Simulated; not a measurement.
## CrH₁₂Cl₃O₆: gradients before and after relaxing the atoms

Start: a structure deposited in the COD, taken as it stands.

```cif
data_CrH12Cl3O6
_symmetry_space_group_name_H-M 'R-3c:H'
_symmetry_Int_Tables_number 167
_cell_length_a 12.0270
_cell_length_b 12.0270
_cell_length_c 11.7010
_cell_angle_alpha 90.000
_cell_angle_beta 90.000
_cell_angle_gamma 120.000
loop_
_atom_site_label
_atom_site_type_symbol
_atom_site_symmetry_multiplicity
_atom_site_Wyckoff_symbol
_atom_site_fract_x
_atom_site_fract_y
_atom_site_fract_z
Cr Cr 6 b 0.0000 0.0000 0.0000
H3 H 36 f 0.8657 0.5373 0.4263
H15 H 36 f 0.7447 0.5213 0.4783
Cl Cl 18 e 0.9381 0.3333 0.5833
O O 36 f 0.7761 0.4805 0.4293
```

One atom of each set is listed; the run and its k-mesh use a cell of 44 atoms with edges of 7.96, 7.96, 7.96 Å.

Level of theory: DFT, PBE, plane waves and PAW, scalar-relativistic, collinear spin, 420 eV cutoff, Γ-centred 3×3×3 k-points, Fermi–Dirac smearing 0.02 eV. Start moments as typed (μB): 3 on each Cr, none on the rest.

The largest force at the start is 2.7 eV/Å. Relaxing the ions at fixed cell moves them by 0.080 Å at most (atom 24, H) and 0.060 Å rms.

```csv
site,moved (Å),first shell before,first shell after,V_zz before (10²¹ V/m²),η before
Cr,0.000,6 O at 1.95 Å,6 O at 1.98 Å,-0.41,0.00
H3,0.067,1 O at 0.94 Å,1 O at 1.00 Å,4.60,0.13
H15,0.080,1 O at 0.95 Å,1 O at 1.00 Å,4.52,0.13
Cl,0.022,4 H at 2.08 Å,4 H at 2.01–2.02 Å,-4.93,0.71
O,0.045,"2 H at 0.94–0.95 Å, 1 Cr at 1.95 Å","2 H at 1.00 Å, 1 Cr at 1.98 Å",-14.56,0.30
```

Problem. What are V_zz and η after the relaxation?

Solution. 

| site | V_zz after | η after | change of V_zz |
| --- | --- | --- | --- |
| Cr | -0.74 | 0.00 | -0.33 |
| H3 | 2.96 | 0.16 | -1.64 |
| H15 | 2.98 | 0.16 | -1.54 |
| Cl | -5.20 | 0.61 | -0.27 |
| O | -14.74 | 0.43 | -0.18 |

The largest change of V_zz is on H3, from 4.60 to 2.96. In per cent, |V_zz| changes by -36 to -34 on H, +5 on Cl, +1 on O (all sites that start above 0.5). The bonds to hydrogen get longer (H–O from 0.94 to 1.00 Å), and the gradient at hydrogen falls steeply with it.

The lattice is static: at room temperature water may turn and average the couplings of its hydrogen. All moments are parallel here, as the start or the cell imposes; many such compounds order antiparallel, where fields and spin densities carried over to other atoms largely cancel. The magnetic order is the one that the run reached from its start moments, not necessarily the measured one.

Timing: of two timed runs behind this (inputs of 44 atoms), the shorter needed 44 s of wall time and the longer 2.5 min, on 4 threads of Arm Neoverse V1. Launch command: `dft run input.yaml --threads 4 --pin off --max-ram 8192MiB --backend cpu --events-out ev --progress --plain --runs-dir out`. The hosts were shared, so the times are rough. The program was a development build.
